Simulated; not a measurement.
Structure: a 6-atom cell of BaS2 started from a crystallographic database, at its r2SCAN minimum. Space group C2/c (No. 15), monoclinic; conventional cell a = 9.354 Å, b = 4.786 Å, c = 9.071 Å, β = 118.3°, 29.81 Å³ an atom. Ba is surrounded by 8 S at 3.17–3.26 Å; S is surrounded by 1 S at 2.11 Å and 4 Ba at 3.17–3.26 Å.

```cif
data_structure
_symmetry_space_group_name_H-M 'C2/c'
_symmetry_Int_Tables_number 15
_cell_length_a 9.3545
_cell_length_b 4.7862
_cell_length_c 9.0715
_cell_angle_alpha 90.000
_cell_angle_beta 118.281
_cell_angle_gamma 90.000
_cell_volume 357.67
loop_
_atom_site_label
_atom_site_type_symbol
_atom_site_symmetry_multiplicity
_atom_site_Wyckoff_symbol
_atom_site_fract_x
_atom_site_fract_y
_atom_site_fract_z
_atom_site_occupancy
Ba1 Ba 4 e 0.00000 0.14315 0.75000 1
S1 S 8 f 0.66138 0.85311 0.52106 1
```

4 runs of the program on this cell differ in the functional (and in the settings that go with it). Levels are in eV from each run's valence top; v1 is the last filled band, c1 the first empty one.

Run A, mean stress 0.0 GPa (compression positive):

| point | v2 | v1 | c1 | c2 |
| --- | --- | --- | --- | --- |
| Γ | -0.33 | -0.11 | 3.23 | 3.94 |
| C | -0.40 | -0.25 | 2.77 | 2.81 |
| Y₂ | -0.63 | -0.42 | 1.95 | 2.15 |

Run B, mean stress +0.4 GPa (compression positive):

| point | v2 | v1 | c1 | c2 |
| --- | --- | --- | --- | --- |
| Γ | -0.32 | -0.11 | 2.89 | 3.46 |
| C | -0.40 | -0.25 | 2.44 | 2.50 |
| Y₂ | -0.64 | -0.41 | 1.63 | 1.82 |

Run C, mean stress -3.2 GPa (compression positive):

| point | v2 | v1 | c1 | c2 |
| --- | --- | --- | --- | --- |
| Γ | -0.33 | -0.11 | 2.67 | 3.13 |
| C | -0.43 | -0.25 | 2.31 | 2.37 |
| Y₂ | -0.69 | -0.43 | 1.50 | 1.69 |

Run D, mean stress -0.3 GPa (compression positive):

| point | v2 | v1 | c1 | c2 |
| --- | --- | --- | --- | --- |
| Γ | -0.36 | -0.10 | 3.87 | 4.44 |
| C | -0.45 | -0.29 | 3.58 | 3.61 |
| Y₂ | -0.71 | -0.46 | 2.73 | 2.94 |

Problem. Match the runs to LDA, PBE, r2SCAN, HSE06.

Solution. A is r2SCAN, B is PBE, C is LDA, D is HSE06. In order of the gap: LDA 1.50, PBE 1.63, r2SCAN 1.95, HSE06 2.73 eV.

No spin polarisation and no zero-point or thermal motion.

Spin-orbit coupling is left out.

The stress of a hybrid is loosely converged in these runs.

The meshes of the hybrids are coarse, so their gaps aren't converged to the digits shown.

Wall times with 6 atoms in the input: LDA single point, 14 s on one thread; PBE band structure, 19 s on one thread; r2SCAN single point, 28 s on one thread; PBE relaxation, 51 s on one thread; r2SCAN relaxation, 93 s on one thread; HSE06 single point, 99 s on one NVIDIA H100 GPU, with one thread. They ran on one thread of AMD EPYC 7R13 (Zen 3), plus one NVIDIA H100 GPU for one of the runs. This isn't a like-for-like benchmark. The hosts were shared, so the times are rough. The program was a development build.
